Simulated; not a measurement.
# Ca3BiN: convergence with k mesh

Ca3BiN:

```
Bi Ca N
1.0
     4.88840    0.00000    0.00000
     0.00000    4.88840    0.00000
     0.00000    0.00000    4.88840
Bi Ca N
1 3 1
Direct
  0.99531 0.01019 0.00462
  0.50002 0.50002 0.99112
  0.48946 0.99845 0.50790
  0.99958 0.49061 0.49746
  0.49987 0.49845 0.50425
```

The cell isn't the ideal one: atoms moved at random, drawn with an rms of 0.05 Å.

* Program: an electronic-structure code
* Task: convergence study
* Functional: PBE
* Potentials or basis: built-in PAW
* Cutoff: 420 eV (not typed: the program's choice for these potentials)
* k mesh: 2 × 2 × 2
* Occupations: gaussian, width 0.1 eV
* Spin: no spin polarisation

These are the settings of the first run; the series varies k mesh, with any setting tied to it.

Hardware: 2 threads of Arm Neoverse V1 (shared host).

The values tried are 2 × 2 × 2, 3 × 3 × 3, 4 × 4 × 4, 5 × 5 × 5, 6 × 6 × 6, 8 × 8 × 8, 9 × 9 × 9, loosest first. From which on does the largest force stay within 0.005 eV/Å of the tightest run that finished?

From 5 × 5 × 5 on.

```csv
k mesh,"energy less the tightest run, at zero smearing (meV/atom)",pressure (GPa),largest force (eV/Å),gap on the mesh (eV),SCF cycles,CPU time (s),peak memory (GiB)
2 × 2 × 2,160.77,1.82,0.278,0.334,7,2.1,0.35
3 × 3 × 3,22.41,0.99,0.339,0.391,7,5.4,0.34
4 × 4 × 4,5.91,0.92,0.351,0.397,7,13,0.38
5 × 5 × 5,1.99,0.90,0.354,0.399,7,22,0.44
6 × 6 × 6,0.79,0.90,0.356,0.399,7,38,0.54
8 × 8 × 8,0.10,0.89,0.357,0.400,7,87,0.84
9 × 9 × 9,0.00,0.89,0.357,0.400,7,130,1.1
```

Against the tightest run, the energy stays within 1 meV/atom from 6 × 6 × 6 on; the pressure stays within 0.1 GPa from 3 × 3 × 3 on; the gap on the mesh stays within 0.01 eV from 3 × 3 × 3 on. Meshes of other sizes hit other points, so gaps and Fermi surfaces needn't settle smoothly. The tightest run that finished is the yardstick and may itself not be fully converged.

Caveat, for the tightest run too: odd divisions of the mesh miss points on the zone boundary, where band edges often lie, so the gap on the mesh can be too wide; spin-orbit coupling is left out, which as a rule narrows the gap of such compounds by several tenths of an eV.
